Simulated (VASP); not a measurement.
# Sm: spin and orbital moments with spin-orbit coupling

Sm, P6_3/mmc (no. 194), 2 atoms in the cell. LDA, spin-orbit coupling; PAW potentials Sm (PBE set).

U: none.

## Input

INCAR:
```
  PREC = Accurate
  ENCUT = 520
  EDIFF = 1E-7
  NELM = 200
  ALGO = Normal
  ISMEAR = -5
  SIGMA = 0.05
  LREAL = F
  LASPH = T
  LMAXMIX = 6
  LORBIT = 11
  LWAVE = F
  LCHARG = F
  GGA = CA
  VOSKOWN = 1
  GGA_COMPAT = F
  ISYM = 2
  LSORBIT = T
  LORBMOM = T
  MAGMOM = 5.5 0 0 5.5 0 0
  NBANDS = 48
  AMIX = 0.2
  BMIX = 1E-4
  AMIX_MAG = 0.8
  BMIX_MAG = 1E-4
```

KPOINTS:
```
Automatic mesh
0
Gamma
  15 15 8
  0 0 0
```

POSCAR:
```
Sm
1.0
    3.6440000000      0.0000000000      0.0000000000
   -1.8220000000      3.1557965714      0.0000000000
    0.0000000000      0.0000000000      5.8760000000
Sm
2
Direct
    0.6666666667      0.3333333333      0.7500000000
    0.3333333333      0.6666666667      0.2500000000
```

Commands:
```
cat potpaw_PBE.64/Sm/POTCAR > POTCAR
mpirun -np 4 vasp_ncl > vasp.out
```

## Result

- Sizes of the spin moments (muB): 5.64, 5.64
- Orbital moments along the spin (muB): -1.798, -1.798

VASP 6.6.1 took 2926 s on 4 cores (Intel Xeon 6975P-C (Granite Rapids)), a shared host.
